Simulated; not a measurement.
**One structure, 3 elements: TiSi, ZrSi, HfSi**

Plane-wave DFT with scalar-relativistic PAW potentials, cutoff 420 eV, Γ-centred meshes chosen by cell and gap, Gaussian smearing with energies taken to zero width. Every cell was relaxed (cell and atoms) in a run of its own, within the symmetry of its start. Functional: PBE.

All members share space group Pnma and the same sites; only the element on one set of sites changes (Ti, Zr, Hf). Members needn't be the stable form of their composition. Energies over the elements, where given, are against the elements' standard states in the same functional (H₂, N₂, O₂ and halogens uncorrected, Hg as a solid). The first member:

Space group Pnma (No. 62). a = 6.532 Å, b = 3.650 Å, c = 5.008 Å, α = 90.00°, β = 90.00°, γ = 90.00°
| atom | site | symmetry | x | y | z |
| --- | --- | --- | --- | --- | --- |
| Ti | 4c | .m. | 0.6761 | 0.2500 | 0.3711 |
| Si | 4c | .m. | 0.5442 | 0.2500 | 0.8542 |

```csv
compound,V (Å³/atom),a (Å),b (Å),c (Å),energy over elements (eV/atom)
TiSi,14.92,6.532,3.650,5.008,-0.774
HfSi,17.17,6.897,3.795,5.248,-0.813
```

Q: Predict the member with Zr.

A: V (Å³/atom) 17.75, a (Å) 7.016, b (Å) 3.804, c (Å) 5.322, energy over elements (eV/atom) -0.946. Interpolating linearly in period between Ti and Hf would give 16.05 Å³/atom (9.6 % too small), with -0.794 eV/atom over the elements. Over the whole series the volume has no steady trend down the group (least for Ti); all are metallic on the mesh; binding against the elements is strongest for Zr. Hf is no larger than Zr here (17.17 against 17.75 Å³/atom), as one expects from the lanthanide contraction and relativistic shrinking of 6s.

Spin-orbit coupling is left out, which matters for the bands of heavy elements.

Timing: 7 timed runs behind this (inputs of 2 to 8 atoms) took 1.4 s to 2.5 min of wall time each (median 16 s), on 1 to 8 threads of various AMD EPYC processors (where recorded). Launch command of the longest: `dft run input.yaml --threads 8 --pin off --max-ram 20480MiB --backend cpu --events-out ev --progress --plain --runs-dir out`. Some hosts were shared, and the program was a development build.
